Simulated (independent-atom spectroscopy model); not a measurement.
Line intensities are computed for a thin foil, without absorption or detector efficiency. Only a fixed set of main lines is modelled (Kα, Kβ; from Sc Lℓ, Lη, Lα, Lβ1-4,6,15, Lγ1-3; from Gd Mα and Mβ, which are rough), and Siegbahn partners within 80 eV are merged at their weighted mean. Lines under 0.5 % are left out. Conditions: 60 keV beam, spectrum up to 10 keV.

Task: Which composition gives this spectrum?

| energy (keV) | relative intensity |
| --- | --- |
| 0.525 | 100.0 |
| 2.010 | 40.1 |
| 2.136 | 1.8 |
| 3.954 | 2.1 |
| 4.331 | 0.66 |
| 4.465 | 54.2 |
| 4.827 | 23.8 |
| 4.897 | 9.3 |
| 5.157 | 8.6 |
| 5.531 | 3.8 |
| 5.804 | 2.1 |

In this model the signal per atom, relative to the largest, is 0.624 for the peak at 0.525, 1.00 for the peak at 2.010, 0.901 for the peak at 4.465.

A. Ba₃P₂O₈
B. Ba₄P₂O
C. Ba₂PO₁₆
D. Ba₃P₄O₁₃

Result: A. Assignments: 0.525 O Kα1,2, 2.010 P Kα1,2, 2.136 P Kβ1,3, 3.954 Ba Lℓ, 4.331 Ba Lη, 4.465 Ba Lα1,2, 4.827 Ba Lβ1, 4.897 Ba Lβ3,4, 5.157 Ba Lβ2,15, 5.531 Ba Lγ1, 5.804 Ba Lγ2,3. Intensity over signal per atom gives O 100.0/0.624 ≈ 160, P 40.1/1.00 ≈ 40, Ba 54.2/0.901 ≈ 60, in the ratio 8 : 2 : 3.
